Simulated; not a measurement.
# WO3 with Ta replacing W, one structure, two calculations

Cell: a supercell of WO3 (space group P4/ncc) built from a Materials Project structure (computed, not necessarily an observed phase), with the ions relaxed around the defect (PBE).

```yaml
crystal:
  lattice:
    - [0.00000, 5.23658, 7.89916]
    - [5.23658, 0.00000, 7.89916]
    - [5.23658, 5.23658, 0.00000]
  atoms:
    - { symbol: Ta, position: [0.35603, 0.85603, 0.14397] }
    - { symbol: W, position: [0.86044, 0.36044, 0.63956] }
    - { symbol: W, position: [0.60969, 0.10969, 0.89031] }
    - { symbol: W, position: [0.11109, 0.61109, 0.38891] }
    - { symbol: W, position: [0.89242, 0.39242, 0.10758] }
    - { symbol: W, position: [0.39242, 0.89242, 0.60758] }
    - { symbol: W, position: [0.14072, 0.64072, 0.85928] }
    - { symbol: W, position: [0.64072, 0.14072, 0.35928] }
    - { symbol: O, position: [0.37666, 0.37545, 0.92598] }
    - { symbol: O, position: [0.87165, 0.87500, 0.42843] }
    - { symbol: O, position: [0.12530, 0.12729, 0.67713] }
    - { symbol: O, position: [0.63004, 0.61767, 0.18041] }
    - { symbol: O, position: [0.31959, 0.92813, 0.38233] }
    - { symbol: O, position: [0.82287, 0.42971, 0.87271] }
    - { symbol: O, position: [0.11767, 0.13004, 0.07187] }
    - { symbol: O, position: [0.62729, 0.62530, 0.57029] }
    - { symbol: O, position: [0.07157, 0.67508, 0.12500] }
    - { symbol: O, position: [0.57402, 0.17809, 0.62455] }
    - { symbol: O, position: [0.37500, 0.37165, 0.32492] }
    - { symbol: O, position: [0.87545, 0.87666, 0.82191] }
    - { symbol: O, position: [0.67809, 0.07402, 0.12334] }
    - { symbol: O, position: [0.17508, 0.57157, 0.62835] }
    - { symbol: O, position: [0.92971, 0.32287, 0.37470] }
    - { symbol: O, position: [0.42813, 0.81959, 0.86996] }
    - { symbol: O, position: [0.74846, 0.24846, 0.75154] }
    - { symbol: O, position: [0.24039, 0.74039, 0.25961] }
    - { symbol: O, position: [0.00427, 0.50427, 0.99573] }
    - { symbol: O, position: [0.50427, 0.00427, 0.49573] }
    - { symbol: O, position: [0.49868, 0.99868, 0.00132] }
    - { symbol: O, position: [0.99835, 0.49835, 0.50165] }
    - { symbol: O, position: [0.75196, 0.25196, 0.24804] }
    - { symbol: O, position: [0.25196, 0.75196, 0.74804] }
```

Atom numbers follow the list; atoms alike are taken as one site, whose name carries the number of the first.

First run. The numbers come from a DFT calculation (PBE, plane waves and PAW, scalar-relativistic, 420 eV cutoff, Γ-centred 3×3×3 k-points, Fermi–Dirac smearing 0.01 eV, cell charge -1).

```tsv
site	atom	V_zz (10²¹ V/m²)	η
Ta	1	17.36	0.00
W2	2	19.15	0.00
W3	3	15.94	0.00
W4	4	-7.17	0.00
W5	5	-28.5	0.95
W7	7	12.64	0.51
O9	9	4.49	0.55
O10	10	4.35	0.79
O11	11	4.74	0.07
O12	12	3.24	0.66
O25	25	1.99	0.00
O26	26	2.41	0.00
O27	27	2.66	0.77
O29	29	0.69	0.00
```

Second run. The same atoms and settings, except that the functional is r2SCAN and the cutoff is 500 eV.

(1) What does the second run give?

Answers

(1) 

```tsv
site	atom	V_zz	η	change of V_zz
Ta	1	18.23	0.00	+0.87
W2	2	20.00	0.00	+0.85
W3	3	17.08	0.00	+1.14
W4	4	-6.84	0.00	+0.33
W5	5	-29.2	0.98	-0.65
W7	7	13.59	0.48	+0.95
O9	9	4.78	0.50	+0.29
O10	10	4.65	0.73	+0.30
O11	11	5.03	0.05	+0.29
O12	12	3.48	0.58	+0.24
O25	25	2.14	0.00	+0.15
O26	26	2.58	0.00	+0.17
O27	27	2.81	0.74	+0.15
O29	29	0.83	0.00	+0.14
```

The largest change of V_zz is on W3, from 15.94 to 17.08. In per cent, |V_zz| changes by +5 on Ta, -5 to +8 on W, +6 to +20 on O (all sites that start above 0.5). The table leaves out 2 of the 16 sites, with |V_zz| up to 1.49; their tensors move by 0.12 at most along any direction. The statements above cover all sites.

The defect repeats with the cell of 32 atoms, so it feels its images: sites between two images don't show the values beside a lone defect, and zeros or small values of η there can come from the images' arrangement. O and W carry a gradient in the pure host already, so the values there aren't the defect's effect alone. The relaxation keeps the site symmetry 4 of the start, so the impurity can move only along its axis; a start off the site could end lower. A uniform background compensates the cell's charge. Without spin–orbit coupling the gradients at and beside Ta and W can be off by some per cent, at some sites by more. With these PAW files V_zz is typically within 2 to 3 % of all-electron values, but misses above 10 % occur on Ta.
For the first run: With a gap of 1.0 eV on this mesh, small gradients can still move by 0.1 × 10²¹ V/m² or more as the k-mesh gets denser.

Run times: of two timed runs behind this (inputs of 32 atoms), the shorter took 3.3 min of wall time and the longer 4 min, on one thread of Arm Neoverse V2. Launch command: `dft run input.yaml --threads 1 --pin off --max-ram 3072MiB --backend cpu --events-out ev --progress --plain --runs-dir out`. The machines were shared with other jobs. The program was a development build.
